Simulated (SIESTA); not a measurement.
Crystal: LuBi2ClO4.

```
Bi Lu Cl O
1.0
     3.82320    0.00000    0.00000
     0.00000    3.82320    0.00000
     0.00000    0.00000    8.85600
Bi Lu Cl O
2 1 1 4
Direct
  0.50000 0.50000 0.28070
  0.50000 0.50000 0.71930
  0.00000 0.00000 0.00000
  0.00000 0.00000 0.50000
  0.00000 0.50000 0.15200
  0.50000 0.00000 0.15200
  0.00000 0.50000 0.84800
  0.50000 0.00000 0.84800
```

Base run:

| Property | Result |
| --- | --- |
| Program | SIESTA 5.4.2 |
| Functional | LDA |
| Potentials or basis | PseudoDojo 0.4 standard (PBE and LDA files) |
| Basis | DZP (energy shift 0.003 Ry; two zetas on semicore shells) |
| Grid cutoff | 800 Ry |
| Energy shift | 0.003 Ry |
| k mesh | 7 × 7 × 3 |
| Occupations | fermi-dirac, width 0.05 eV |
| Spin | no spin polarisation |

Its results: band gap on the k mesh 1.04 eV, indirect (least direct gap 1.33 eV); pressure -2.1 GPa; largest force 0.487 eV/Å.

Task: The run is repeated on the same cell with these changes: functional from LDA to PBE; potentials or basis from PseudoDojo 0.4 standard (PBE and LDA files) to PseudoDojo 0.4 standard (PBE files). What comes out?

Result: Band gap on the k mesh 1.23 eV, indirect (least direct gap 1.46 eV); pressure 6.8 GPa; largest force 1.007 eV/Å.

Caveats: spin-orbit coupling is left out, which as a rule narrows the gap of such compounds by several tenths of an eV; the mesh misses the band edges, which the band path finds closer together; the basis of atomic orbitals isn't converged, which shifts pressures, moduli and gaps; the potentials were made for another functional, which shifts forces and pressure (some runs); forces of over 1 eV/Å show positions far from the minimum, so gaps and moduli don't describe the material at rest (some runs).

Wall time of the runs with 8 atoms in the input: LDA band structure, 6.9 min; PBE band structure, 7.2 min. They ran on one thread of Intel Xeon Platinum 8375C (Ice Lake). Launch command: `siesta LuBi2ClO4.fdf > LuBi2ClO4.out 2>&1`. The times give a sense of scale, and aren't a controlled comparison. The hosts were shared with other jobs, which can slow a run.
